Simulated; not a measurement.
# What moves the field gradients of Li2CO3?

Cell of run 1: a COD entry, atoms as given.

Space group C2/c (No. 15); a = 8.3526, b = 4.9735, c = 6.1894 Å, β = 114.68°.

| site | Wyckoff | site symmetry | x | y | z |
| --- | --- | --- | --- | --- | --- |
| Li | 8f | 1 | 0.6955 | 0.9443 | 0.8312 |
| C | 4e | 2 | 0.5000 | 0.5676 | 0.2500 |
| O7 | 4e | 2 | 0.5000 | 0.8231 | 0.2500 |
| O9 | 8f | 1 | 0.1468 | 0.9366 | 0.3136 |

One atom of each set is listed; the run and its k-mesh use a cell of 12 atoms with edges of 4.86, 4.86, 6.19 Å.

Relaxed positions (PBE, cell held):

Li (0.6976, 0.9475, 0.8362)
C (0.5000, 0.5667, 0.2500)
O7 (0.5000, 0.8240, 0.2500)
O9 (0.1474, 0.9355, 0.3126)

All runs are DFT with the program (plane waves and PAW, scalar-relativistic unless spin–orbit coupling is named, Γ-centred meshes, Fermi–Dirac smearing where given) in this cell.

Run 1: PBE, gradients read without the response of the cores, atoms as given; 420 eV, 6×6×4 k-points, smearing 0.02 eV.
Run 2: PBE, gradients read without the response of the cores, atoms relaxed; 420 eV, 6×6×4 k-points, smearing 0.02 eV.
Run 3: r2SCAN, gradients read without the response of the cores, at the relaxed atoms; 500 eV, 6×6×4 k-points, smearing 0.02 eV.

```
run   C V_zz (η)    O7 V_zz (η)   O9 V_zz (η)
  1  2.67 (0.14)  -12.18 (0.96)  12.73 (0.89)
  2            ?              ?             ?
  3  3.18 (0.13)  -12.74 (0.98)  13.33 (0.87)
```

V_zz in 10²¹ V/m²; 3 of the 4 sets of like atoms are followed.

Task: Estimate the row of run 2.

Result: C: 2.66 (0.14); O7: -12.25 (0.98); O9: 12.87 (0.88). It lies nearest to run 1, from whose tensors on these sites it differs by 0.23 at most (largest principal value of the difference, on O7). Taken one at a time, the functional (r2SCAN with its higher cutoff) moves the tensors on these sites by up to 0.52 (largest principal value of the change, on C), the positions of the atoms (as given or relaxed) by 0.23 (O7).

In runs 1, 3 the atoms aren't at the calculated equilibrium (largest force 0.61, 0.52 eV/Å).

Run times: 3 timed runs behind this (inputs of 12 atoms) needed 16 to 41 s of wall time each, on one thread of Intel Xeon Platinum 8259CL (Skylake/Cascade Lake). Launch command: `dft run input.yaml --threads 1 --pin off --max-ram 3072MiB --backend cpu --events-out ev --progress --plain --runs-dir out`. The hosts were shared, so the times are rough. The program was a development build.
